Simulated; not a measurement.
## Ag under compression and expansion

```
Ag
1.0
     2.92230    0.00000    0.00000
    -1.46115    2.53079    0.00000
     0.00000    0.00000    4.70166
Ag
2
Cartesian
  0.0000 1.6872 1.1754
  1.4611 0.8436 3.5262
```

Conventional cell: a = 2.922 Å, b = 2.922 Å, c = 4.702 Å, α = 90.00°, β = 90.00°, γ = 120.00°. Around Ag (atom 1) lie 12 Ag at 2.89 to 2.92 Å.

The cell is the one relaxed in the Materials Project (mp-10597), not relaxed further here; entries there can be hypothetical.

All numbers are computed: DFT, r2SCAN, all-electron LAPW, scalar-relativistic; DFT, r2SCAN, PAW with the program's default frozen-core files, scalar-relativistic.

For LAPW: a Γ-centred 13×13×7 k mesh, Fermi–Dirac smearing of 0.03 eV, basis error target 0.5 meV/atom, no spin polarisation. PAW takes a cutoff of 500 eV at this cell (files made with PBE, cores remade for this functional). The runs share mesh, smearing and spin set-up. Plane-wave (PAW) pressures include the program's estimate of the Pulay term.

The cell above is scaled evenly, with fractional coordinates and shape held.

(1) Estimate the equilibrium volume and bulk modulus that LAPW (all electrons) gives for this fixed shape.

Results:

(1) V0 = 17.31 Å³/atom, B0 = 103 GPa, B0′ = 5.6, from a third-order Birch–Murnaghan fit to these pressures:
```csv
V/V(cell),V (Å³/atom),"P, LAPW (GPa)","P, PAW (GPa)","free energy over the lowest listed, PAW (meV/atom)"
0.9405,16.352,6.90,6.85,19.1
0.9800,17.038,1.73,1.69,1.3
1.0000,17.386,-0.43,-0.46,0.0
1.0200,17.734,-2.31,-2.35,3.1
1.0600,18.429,-5.39,-5.42,20.2
```

Run times: 10 timed runs behind this (inputs of 2 atoms) took 6.6 to 31 s of wall time each (median 18 s), on one thread (processor not recorded). The program was a development build.
